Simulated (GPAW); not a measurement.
# GdBi (Fm-3m) in GPAW: convergence with plane-wave cutoff (eV)

Aim: find how far plane-wave cutoff (eV) must go before the results for GdBi settle, at PBE. This setting moves, with any that are tied to it; all else stays.

All numbers are computed with GPAW 26.7.0; they aren't measurements. Logs are shortened: lines on timing, memory, paths and dates and some standing lists are left out, and cuts for length are marked. The log counts tension as positive stress, the text compression.

## Step 1: The crystal as given

Symmetry: Fm-3m, No. 225, cubic system. Conventional cell: a = 6.388 Å, b = 6.388 Å, c = 6.388 Å, α = 90.00°, β = 90.00°, γ = 90.00°. Bi (site symmetry m-3m) is surrounded by 6 Gd at 3.19 Å. Gd (site symmetry m-3m) has 6 Bi at 3.19 Å as nearest neighbours.

The cell is a database's computed one.

## Step 2: With plane-wave cutoff (eV) 300

run.py reads:

```python
from ase import Atoms
from ase.dft.bandgap import bandgap
from ase.io import write
from ase.units import GPa
from gpaw import GPAW, PW

atoms = Atoms(['Bi', 'Gd'],
              cell=[[0.0, 3.1941487437, 3.1941487437],
                    [3.1941487437, 0.0, 3.1941487437],
                    [3.1941487437, 3.1941487437, 0.0]],
              scaled_positions=[[0.5, 0.5, 0.5],
                                [0.0, 0.0, 0.0]],
              pbc=True)
atoms.set_initial_magnetic_moments([0.0, 7.0])

calc = GPAW(mode=PW(300),
            xc='PBE',
            kpts={'size': (6, 6, 6), 'gamma': True},
            occupations={'name': 'fermi-dirac', 'width': 0.05},
            nbands=31,
            convergence={'density': 1e-05, 'energy': 1e-05},
            maxiter=100,
            txt='gpaw.txt')
atoms.calc = calc
energy = atoms.get_potential_energy()
forces = atoms.get_forces()
stress = atoms.get_stress()
calc.write('gs.gpw')
write('result.traj', atoms)
print(f'Energy: {energy:.6f} eV')
print('Forces (eV/A):')
print(forces.round(4))
print('Stress (GPa):', (stress / GPa).round(3))
print('Moments:', calc.get_magnetic_moments().round(3))
print('Fermi level:', round(calc.get_fermi_level(), 4), 'eV')
print(f'Gap: {bandgap(calc)[0]:.4f} eV, direct: {bandgap(calc, direct=True)[0]:.4f} eV')
```

Potentials or basis: GPAW PAW data sets (gpaw-data 1.2.1), pw.

On the command line:

```console
> OMP_NUM_THREADS=1 python run.py
```

It took 36 s on 1 thread of Arm Neoverse V1, shared host; peak memory 0.17 GiB.

Results:

| Property | Result |
| --- | --- |
| Free energy | -19.4011 eV |
| Pressure | -5.4 GPa |
| Band gap on the k mesh | none (metal or under the smearing width) |
| Net moment | 7.01 μB per cell |
| Site moments | Bi -0.04; Gd +6.82 μB |

## Step 3: With plane-wave cutoff (eV) 350

run.py, as its differences from that of step 2:

```diff
@@ -15,3 +15,3 @@
 
-calc = GPAW(mode=PW(300),
+calc = GPAW(mode=PW(350),
             xc='PBE',
```

Potentials or basis: GPAW PAW data sets (gpaw-data 1.2.1), pw.

On the command line:

```console
> OMP_NUM_THREADS=1 python run.py
```

It took 39 s on 1 thread of Arm Neoverse V1, shared host; peak memory 0.17 GiB.

Results:

```yaml
Free_energy: -19.8383 eV
Pressure: -3.2 GPa
Band_gap_on_the_k_mesh: none (metal or under the smearing width)
Net_moment: 7.00 μB per cell
Site_moments: Bi -0.04; Gd +6.83 μB
```

## Step 4: With plane-wave cutoff (eV) 400

run.py, as its differences from that of step 3:

```diff
@@ -15,3 +15,3 @@
 
-calc = GPAW(mode=PW(350),
+calc = GPAW(mode=PW(400),
             xc='PBE',
```

On the command line:

```console
> OMP_NUM_THREADS=1 python run.py
```

It took 61 s on 1 thread of Arm Neoverse V1, shared host; peak memory 0.18 GiB.

Results:

- Free energy: -20.0706 eV
- Pressure: -1.8 GPa
- Band gap on the k mesh: none (metal or under the smearing width)
- Net moment: 7.00 μB per cell
- Site moments: Bi -0.04; Gd +6.83 μB

## Step 5: With plane-wave cutoff (eV) 500

run.py, as its differences from that of step 4:

```diff
@@ -15,3 +15,3 @@
 
-calc = GPAW(mode=PW(400),
+calc = GPAW(mode=PW(500),
             xc='PBE',
```

On the command line:

```console
> OMP_NUM_THREADS=1 python run.py
```

Run time: 75 s. Hardware: 1 thread of Arm Neoverse V1, shared host; peak memory 0.2 GiB.

Results:

* Free energy: -20.2256 eV
* Pressure: 0.1 GPa
* Band gap on the k mesh: none (metal or under the smearing width)
* Net moment: 7.00 μB per cell
* Site moments: Bi -0.04; Gd +6.83 μB

## Step 6: With plane-wave cutoff (eV) 600

run.py, as its differences from that of step 5:

```diff
@@ -15,3 +15,3 @@
 
-calc = GPAW(mode=PW(500),
+calc = GPAW(mode=PW(600),
             xc='PBE',
```

Potentials or basis: GPAW PAW data sets (gpaw-data 1.2.1), pw.

On the command line:

```console
> OMP_NUM_THREADS=1 python run.py
```

It took 1.7 min on 1 thread of Arm Neoverse V1, shared host; peak memory 0.23 GiB.

Results (log left out):

| Quantity | Value |
| --- | --- |
| Free energy | -20.2364 eV |
| Pressure | 0.3 GPa |
| Band gap on the k mesh | none (metal or under the smearing width) |
| Net moment | 7.00 μB per cell |
| Site moments | Bi -0.04; Gd +6.83 μB |

## Step 7: With plane-wave cutoff (eV) 700

run.py, as its differences from that of step 6:

```diff
@@ -15,3 +15,3 @@
 
-calc = GPAW(mode=PW(600),
+calc = GPAW(mode=PW(700),
             xc='PBE',
```

On the command line:

```console
> OMP_NUM_THREADS=1 python run.py
```

It took 2 min on 1 thread of Arm Neoverse V1, shared host; peak memory 0.25 GiB.

It converged, with:

```
Free energy            : -20.2516 eV
Pressure               : 0.2 GPa
Band gap on the k mesh : none (metal or under the smearing width)
Net moment             : 7.00 μB per cell
Site moments           : Bi -0.04; Gd +6.83 μB
```

## Step 8: With plane-wave cutoff (eV) 800

run.py, as its differences from that of step 7:

```diff
@@ -15,3 +15,3 @@
 
-calc = GPAW(mode=PW(700),
+calc = GPAW(mode=PW(800),
             xc='PBE',
```

On the command line:

```console
> OMP_NUM_THREADS=1 python run.py
```

It took 2.4 min on 1 thread of Arm Neoverse V1, shared host; peak memory 0.28 GiB.

It converged, with:

```yaml
Free_energy: -20.2611 eV
Pressure: 0.4 GPa
Band_gap_on_the_k_mesh: none (metal or under the smearing width)
Net_moment: 7.00 μB per cell
Site_moments: Bi -0.04; Gd +6.83 μB
```

## Step 9: With plane-wave cutoff (eV) 1000

run.py, as its differences from that of step 8:

```diff
@@ -15,3 +15,3 @@
 
-calc = GPAW(mode=PW(800),
+calc = GPAW(mode=PW(1000),
             xc='PBE',
```

Potentials or basis: GPAW PAW data sets (gpaw-data 1.2.1), pw.

On the command line:

```console
> OMP_NUM_THREADS=1 python run.py
```

Run time: 3.7 min. Hardware: 1 thread of Arm Neoverse V1, shared host; peak memory 0.35 GiB.

The run converged. Its results:

```
Free energy            : -20.2640 eV
Pressure               : 0.4 GPa
Band gap on the k mesh : none (metal or under the smearing width)
Net moment             : 7.00 μB per cell
Site moments           : Bi -0.04; Gd +6.83 μB
```

## Step 10: With plane-wave cutoff (eV) 1200

run.py, as its differences from that of step 9:

```diff
@@ -15,3 +15,3 @@
 
-calc = GPAW(mode=PW(1000),
+calc = GPAW(mode=PW(1200),
             xc='PBE',
```

Potentials or basis: GPAW PAW data sets (gpaw-data 1.2.1), pw.

On the command line:

```console
> OMP_NUM_THREADS=1 python run.py
```

gpaw.txt:

```text
__  _  _
 | _ |_)|_||  |
 |__||  | ||/\| - 26.7.0

Input parameters:
  mode=PW(ecut=1200.0),
  convergence={'density': 1e-05, 'energy': 1e-05},
  kpts=MonkhorstPack(size=(6, 6, 6), gamma=True),
  maxiter=100,
  nbands=31,
  occupations=Occupations(name='fermi-dirac', width=0.05),
  xc=XC(name='PBE')

Diagonalizing LCAO Hamiltonian
Converting LCAO to pw mode

                 Bi

       Gd

Atoms  # Å, Bohr magnetons
|   | symbol |        x |        y |        z |    initial magnetic moments |
|---|--------|----------|----------|----------|-----------------------------|
| 0 |     Bi | 3.194149 | 3.194149 | 3.194149 | ( 0.0000,  0.0000,  0.0000) |
| 1 |     Gd | 0.000000 | 0.000000 | 0.000000 | ( 0.0000,  0.0000,  7.0000) |

Unit cell  # Å
| periodic |        x |        y |        z |  lengths |    angles |
|----------|----------|----------|----------|----------|-----------|
|      yes | 0.000000 | 3.194149 | 3.194149 | 4.517208 | 60.000000 |
|      yes | 3.194149 | 0.000000 | 3.194149 | 4.517208 | 60.000000 |
|      yes | 3.194149 | 3.194149 | 0.000000 | 4.517208 | 60.000000 |

Number of symmetries: 48
Symmetry operations  # r_c * U_cc + t_c -> r_c
|    | kind |            matrix            |
|----|------|------------------------------|
|  0 |  σ   |  1, 0, 0,  1, 0,-1,  1,-1, 0 |
|  1 |  C2  |  1, 0, 0,  1,-1, 0,  1, 0,-1 |
|  2 |  E   |  1, 0, 0,  0, 1, 0,  0, 0, 1 |
|  3 |  σ   |  1, 0, 0,  0, 0, 1,  0, 1, 0 |
|  4 |  C4  |  1, 0,-1,  1, 0, 0,  1,-1, 0 |
|  5 |  S6  |  1, 0,-1,  1,-1, 0,  1, 0, 0 |
|  6 |  σ   |  1, 0,-1,  0, 1,-1,  0, 0,-1 |
|  7 |  C3  |  1, 0,-1,  0, 0,-1,  0, 1,-1 |
|  8 |  S6  |  1,-1, 0,  1, 0, 0,  1, 0,-1 |
|  9 |  C4  |  1,-1, 0,  1, 0,-1,  1, 0, 0 |
| 10 |  C3  |  1,-1, 0,  0,-1, 1,  0,-1, 0 |
| 11 |  σ   |  1,-1, 0,  0,-1, 0,  0,-1, 1 |
| 12 |  σ   |  0, 1, 0,  1, 0, 0,  0, 0, 1 |
| 13 |  C4  |  0, 1, 0,  0, 1,-1, -1, 1, 0 |
| 14 |  C3  |  0, 1, 0,  0, 0, 1,  1, 0, 0 |
| 15 |  S6  |  0, 1, 0, -1, 1, 0,  0, 1,-1 |
| 16 |  C2  |  0, 1,-1,  1, 0,-1,  0, 0,-1 |
| 17 |  σ   |  0, 1,-1,  0, 1, 0, -1, 1, 0 |
| 18 |  S4  |  0, 1,-1,  0, 0,-1,  1, 0,-1 |
| 19 |  C4  |  0, 1,-1, -1, 1, 0,  0, 1, 0 |
| 20 |  C3  |  0, 0, 1,  1, 0, 0,  0, 1, 0 |
| 21 |  σ   |  0, 0, 1,  0, 1, 0,  1, 0, 0 |
| 22 |  S6  |  0, 0, 1,  0,-1, 1, -1, 0, 1 |
| 23 |  C4  |  0, 0, 1, -1, 0, 1,  0,-1, 1 |
| 24 |  S4  |  0, 0,-1,  1, 0,-1,  0, 1,-1 |
| 25 |  C3  |  0, 0,-1,  0, 1,-1,  1, 0,-1 |
| 26 |  C2  |  0, 0,-1,  0,-1, 0, -1, 0, 0 |
| 27 |  S6  |  0, 0,-1, -1, 0, 0,  0,-1, 0 |
| 28 |  S4  |  0,-1, 1,  1,-1, 0,  0,-1, 0 |
| 29 |  C4  |  0,-1, 1,  0, 0, 1, -1, 0, 1 |
| 30 |  C2  |  0,-1, 1,  0,-1, 0,  1,-1, 0 |
| 31 |  σ   |  0,-1, 1, -1, 0, 1,  0, 0, 1 |
| 32 |  C3  |  0,-1, 0,  1,-1, 0,  0,-1, 1 |
| 33 |  S6  |  0,-1, 0,  0, 0,-1, -1, 0, 0 |
| 34 |  S4  |  0,-1, 0,  0,-1, 1,  1,-1, 0 |
| 35 |  C2  |  0,-1, 0, -1, 0, 0,  0, 0,-1 |
| 36 |  C2  | -1, 1, 0,  0, 1, 0,  0, 1,-1 |
| 37 |  S6  | -1, 1, 0,  0, 1,-1,  0, 1, 0 |
| 38 |  S4  | -1, 1, 0, -1, 0, 1, -1, 0, 0 |
| 39 |  C3  | -1, 1, 0, -1, 0, 0, -1, 0, 1 |
| 40 |  S6  | -1, 0, 1,  0, 0, 1,  0,-1, 1 |
| 41 |  C2  | -1, 0, 1,  0,-1, 1,  0, 0, 1 |
| 42 |  C3  | -1, 0, 1, -1, 1, 0, -1, 0, 0 |
| 43 |  S4  | -1, 0, 1, -1, 0, 0, -1, 1, 0 |
| 44 |  C2  | -1, 0, 0,  0, 0,-1,  0,-1, 0 |
| 45 |  i   | -1, 0, 0,  0,-1, 0,  0, 0,-1 |
[... 99 lines left out ...]

    Using partial waves for Gd as LCAO basis

Reference energy: -891549.956878  # eV

eigensolver:
  PPCG
  Converge bands: occupied
  niter=2

density mixing:
  MSR1-Mixer
  Pratt-step length: 0.05
  Maximum mixing coefficient: 0.75
  Old densities: 10
  SVD Regularization: 0.005
  Good broyden scale: 1.0
  Trust region scale: 1.0
  Backstep threshold: 4.0
  History deletion threshold: 6.0
  Fourier metric: weight=20.0, sigma=0.015

occupation numbers:
  Fermi-Dirac:
    width: 0.0500  # eV

poisson solver:
  ecut: 9600.0  # eV

xc functional:
  name: PBE with 2 nearest neighbor stencil

convergence criteria:
- Maximum integral of absolute [dens]ity change: 1e-05 electrons / valence electron
- Maximum [total energy] change in last 3 cyles: 1e-05 eV / valence electron
- Maximum integral of absolute [eigenst]ate change: 4e-08 eV^2 / valence electron
maximum number of iterations: 100

SCF iterations
|iter     | |      energy | eigst |  dens |  magmom |
|---------|-|-------------|-------|-------|---------|
|iter:   1| |  -29.343953 | +0.19 |       |  +6.9981|
|iter:   2| |  -21.836930 | -0.75 | -0.50 |  +6.8737|
|iter:   3| |  -21.199098 | -1.83 | -1.13 |  +6.8848|
|iter:   4| |  -20.232097 | -1.00 | -1.17 |  +6.9389|
|iter:   5| |  -20.281797 | -2.63 | -1.44 |  +6.9344|
|iter:   6| |  -20.421223 | -1.66 | -1.45 |  +6.8629|
|iter:   7| |  -20.233528 | -1.86 | -1.37 |  +6.8748|
|iter:   8| |  -20.287174 | -2.54 | -1.67 |  +6.8580|
|iter:   9| |  -20.253672 | -2.80 | -1.75 |  +6.8475|
|iter:  10| |  -20.262540 | -3.73 | -1.90 |  +6.8551|
|iter:  11| |  -20.262344 | -3.26 | -1.95 |  +6.8784|
|iter:  12| |  -20.277435 | -3.20 | -2.32 |  +6.9119|
|iter:  13| |  -20.270877 | -4.06 | -2.04 |  +6.9570|
|iter:  14| |  -20.265427 | -3.65 | -2.26 |  +6.9919|
|iter:  15| |  -20.265255 | -4.86 | -2.96 |  +6.9980|
|iter:  16| |  -20.265242c| -5.74 | -3.39 |  +7.0012|
|iter:  17| |  -20.265243c| -7.16 | -4.15 |  +7.0019|
|iter:  18| |  -20.265244c| -7.59c| -4.73 |  +7.0022|
|iter:  19| |  -20.265244c| -8.38c| -5.24c|  +7.0022|

Converged in 19 steps
Energy contributions relative to reference atoms: (reference = -891549.956878)

Energy contributions:
  Kinetic:          54.061134
  Coulomb:         -48.279944
  Zero:             -2.117864
  External:          0.000000
  Xc:              -23.926920
  Entropy:          -0.003300
  Spinorbit:         0.000000
  ----------------------------
  Free energy:     -20.266894
  Extrapolated:    -20.265244

dipole moment: (-35.576750, -35.576750, -35.576750)  # |e|*Ang

Total magnetic moment: (0.000000, 0.000000, 7.002205)

Local magnetic moments
|        x |        y |         z |
|----------|----------|-----------|
| 0.000000 | 0.000000 | -0.036663 |  # Bi   0
| 0.000000 | 0.000000 |  6.833169 |  # Gd   1

Fermi level: 7.553
Eigenvalues  # (at kpt = [0.000, 0.000, 0.000])
| band index |      eig [eV] | occ [0-1] |      eig [eV] | occ [0-1] |
|------------|---------------|-----------|---------------|-----------|
|          0 |       -37.830 |     1.000 |       -34.723 |     1.000 |
|        ... |               |           |               |           |
|          7 |       -14.396 |     1.000 |       -12.927 |     1.000 |
|          8 |       -14.396 |     1.000 |       -12.927 |     1.000 |
|          9 |        -3.254 |     1.000 |        -3.228 |     1.000 |
|         10 |         2.911 |     1.000 |         7.487 |     0.787 |
|         11 |         2.920 |     1.000 |         7.487 |     0.787 |
|         12 |         2.920 |     1.000 |         7.487 |     0.787 |
[... 8 lines left out ...]
|         21 |         8.653 |     0.000 |         9.305 |     0.000 |
|         22 |         8.653 |     0.000 |         9.305 |     0.000 |
|        ... |               |           |               |           |
|         30 |        19.624 |     0.000 |        20.376 |     0.000 |

No gap
No difference between direct/indirect transitions

Forces  # eV/Ang
|        x |        y |        z |
|----------|----------|----------|
|  0.00000 | -0.00000 |  0.00000 |  # Bi   0
| -0.00000 | -0.00000 | -0.00000 |  # Gd   1

Stress tensor  # eV/Ang^3
|         x |         y |         z |
|-----------|-----------|-----------|
| -0.002479 |  0.000000 |  0.000000 |
|  0.000000 | -0.002479 |  0.000000 |
|  0.000000 |  0.000000 | -0.002479 |

# Writing to gs.gpw (mode='')
```

It took 4.7 min on 1 thread of Arm Neoverse V1, shared host; peak memory 0.44 GiB.

Results:

| Item | Value |
| --- | --- |
| Free energy | -20.2669 eV |
| Pressure | 0.4 GPa |
| Band gap on the k mesh | none (metal or under the smearing width) |
| Net moment | 7.00 μB per cell |
| Site moments | Bi -0.04; Gd +6.83 μB |

## Step 11: Result

```
plane-wave cutoff (eV)  energy less the tightest run, at zero smearing (meV/atom)  pressure (GPa)  largest site moment (μB)  SCF cycles  CPU time (s)  peak memory (GiB)
                   300                                                     432.91           -5.43                      6.82          18            36               0.17
                   350                                                     214.28           -3.25                      6.83          18            39               0.17
                   400                                                      98.14           -1.79                      6.83          19            61               0.18
                   500                                                      20.64            0.08                      6.83          19            75                0.2
                   600                                                      15.26            0.30                      6.83          19           100               0.23
                   700                                                       7.65            0.21                      6.83          19           120               0.25
                   800                                                       2.87            0.35                      6.83          19           140               0.28
                  1000                                                       1.43            0.35                      6.83          19           220               0.35
                  1200                                                       0.00            0.40                      6.83          19           280               0.44
```

Against the tightest run, the pressure stays within 0.1 GPa from 800 on; the largest site moment stays within 0.02 μB from 300 on. Not settled before the last step: the energy (to 1 meV/atom). The tightest run that finished is the yardstick and may itself not be fully converged.

Caveats: one-centre terms of the f shell are cut off; spin-orbit coupling is left out, which moves the levels of the heavy elements; without U or exact exchange the f levels are misplaced, which can shift volumes.
